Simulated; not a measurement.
Mn3Si under changes of volume

One of the cells (11.709 Å³/atom); the others are scaled copies at fixed shape and fractional positions:

```
Mn Si
1.0
     0.00000    2.86100    2.86100
     2.86100    0.00000    2.86100
     2.86100    2.86100    0.00000
Mn Si
3 1
Direct
  0.75000 0.75000 0.75000
  0.25000 0.25000 0.25000
  0.50000 0.50000 0.50000
  0.00000 0.00000 0.00000
```

| Item | Value |
| --- | --- |
| Program | unnamed code |
| Functional | r2SCAN |
| Potentials or basis | all-electron LAPW, scalar-relativistic |
| Cutoff | 282 eV (chosen from the basis error) |
| Basis error allowed | 0.002 eV/atom |
| k mesh | 8 × 8 × 8 |
| Occupations | fermi-dirac, width 0.05 eV |
| Spin | collinear spin, ferromagnetic start |
| Starting moments | [4.0, 4.0, 4.0, 0.0] μB |

```tsv
volume (Å³/atom)	energy over the lowest point (meV/atom)	pressure (GPa)	moment (μB per cell)
11.007	94.79	-3.7	3.00
11.241	0.00	0.2	1.00
11.475	2.74	-3.7	1.00
11.709	?	?	?
11.943	15.98	-6.8	1.00
12.177	27.38	-8.5	1.00
12.412	41.19	-9.9	0.97
```

Task: What does the run at 11.709 Å³/atom give?

Result: Energy over the lowest point 7.37 meV/atom; pressure -4.7 GPa; moment 1.00 μB per cell.

The energies don't lie on one smooth curve, so no fit is given. The run at 11.007 Å³/atom lies farthest off; its moment of 3.00 μB against 0.97 to 1.00 μB shows that it ended in another magnetic state.

Energies are extrapolated to zero smearing.

Caveats: the starting moments weren't kept (some runs).

Cost: 7 timed runs behind this (r2SCAN single point; inputs of 4 atoms) took 2.1 to 5.6 min of wall time each (median 4.6 min), on 4 threads of Arm Neoverse V1. Launch command: `dft run input.yaml --threads 4 --pin off --max-ram 12288MiB --backend cpu --events-out ev --progress --plain --runs-dir out`. The hosts were shared, so the times are rough. The program was a development build.
